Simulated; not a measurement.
# LiC: a single-point run

Aim: a sound single-point run of LiC. The structure is shown as the input types it.

Method: DFT, PBE, PAW with the program's default frozen-core files, scalar-relativistic.

1 further run of the same task is left out (it didn't finish). Runs told in other sessions of the task aren't counted.

## (1) The system as given

Symmetry: Immm, No. 71, orthorhombic system. Conventional cell: a = 3.592 Å, b = 4.802 Å, c = 5.331 Å, α = 90.00°, β = 90.00°, γ = 90.00°. Li (site symmetry mm2) has 6 C at 2.24 to 2.34 Å and 1 Li at 2.55 Å in its first shell of neighbours. C (site symmetry m2m) is surrounded by 1 C at 1.13 Å.

As a file:

```
CELL_PARAMETERS angstrom
-1.79576 2.40099 2.66538
1.79576 -2.40099 2.66538
1.79576 2.40099 -2.66538
ATOMIC_POSITIONS crystal
Li 0.73931 0.23931 0.50000
Li 0.26069 0.76069 0.50000
C 0.88277 0.00000 0.88277
C 0.11723 0.00000 0.11723
```

## (2) The calculation

File input.yaml:

```yaml
crystal:
  lattice:
    - [-1.7957648887, 2.4009908854, 2.6653780555]
    - [1.7957648887, -2.4009908854, 2.6653780555]
    - [1.7957648887, 2.4009908854, -2.6653780555]
  atoms:
    - { symbol: Li, position: [0.73930556, 0.23930556, 0.5] }
    - { symbol: Li, position: [0.26069444, 0.76069444, 0.5] }
    - { symbol: C, position: [0.882769654, 0.0, 0.882769654] }
    - { symbol: C, position: [0.117230346, 0.0, 0.117230346] }
kpoints:
  mp_grid: { grid: [1, 1, 1] }
scf:
  occupations: { method: fermi_dirac, width: 0.03 }
  max_iter: 50
hamiltonian:
  xc: pbe
  pseudopotentials: { kind: paw }
output:
  forces: true
  stress: true
  eigenvalues: true
  populations: true
```

Started as:

```console
dft run input.yaml --threads 1 --pin off --max-ram 3072MiB --backend cpu --events-out ev --progress --plain --runs-dir out
```

Q: Will this input give a usable result? If not, why, and what should change?

The program finished normally. It gives a pressure of 36 GPa and a largest force of 9.8 eV/Å, which is large; a structure far from rest gives such values too, whatever the setting.

Look at the input: kpoints.mp_grid.grid is [1, 1, 1]. One k-point can't sample the Brillouin zone of so small a cell.

The test: set kpoints.mp_grid.grid to [7, 7, 7].

Timing: of two timed runs behind this (inputs of 4 atoms), the shorter needed 0.36 s of wall time and the longer 1.7 s, on one thread of AMD EPYC 7R43 (Zen 3). The hosts were shared, and the program was a development build.
